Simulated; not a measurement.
How stiff is this cell of Mo2C?

Cell: a COD entry whose atoms were relaxed with PBE, the cell held.

```
Mo C
1.0
     4.73500    0.00000    0.00000
     0.00000    6.02500    0.00000
     0.00000    0.00000    5.21000
Mo C
8 4
Cartesian
  1.1623 0.7354 0.4145
  1.2052 2.2771 3.0195
  3.5298 2.2771 4.7955
  3.5727 0.7354 2.1905
  3.5727 5.2896 4.7955
  3.5298 3.7479 2.1905
  1.2052 3.7479 0.4145
  1.1623 5.2896 3.0195
  0.0000 2.2716 1.3025
  2.3675 0.7409 3.9075
  0.0000 3.7534 3.9075
  2.3675 5.2841 1.3025
```

Sites (sets of like atoms) are named by element and the number of their first atom in this list.

Level of theory: DFT, PBE, plane waves and PAW, scalar-relativistic, 420 eV cutoff, Γ-centred 9×7×9 k-points, Fermi–Dirac smearing 0.05 eV.

The cell is stretched along z (the third Cartesian axis of the run's cell), x and y held, and the ions relax again each time. Tension counts as positive.

| strain along z (%) | stress along z (GPa) | stress along x (GPa) |
| --- | --- | --- |
| -3 | ? | ? |
| -2 | -13.4 | -7.8 |
| -1 | -7.9 | -5.2 |
| 0 | -2.6 | -2.8 |
| +1 | 2.4 | -0.6 |
| +2 | 7.0 | 1.5 |
| +3 | 11.3 | 3.4 |

(1) Estimate the row at -3 % from the others.

Results:

(1) stress along z (GPa): -19.1; stress along x (GPa): -10.6. Worked: parabolas through the other 6 rows give -19.2 and -10.5 GPa at -3 %. Their slopes at zero strain are 509 GPa (the stiffness along z) and 232 GPa (the coupling of z to x). They hold at this cell, where the calculated pressure is 3.0 GPa, and with no gap in the run.

All values belong to this cell and structure model.

Run times: 7 timed runs behind this (inputs of 12 atoms) took 16 to 35 s of wall time each (median 25 s), on 4 threads of Intel Xeon 6975P-C (Granite Rapids). Launch command: `dft run input.yaml --threads 4 --pin off --max-ram 8192MiB --backend cpu --events-out ev --progress --plain --runs-dir out`. The hosts were shared, and the program was a development build.
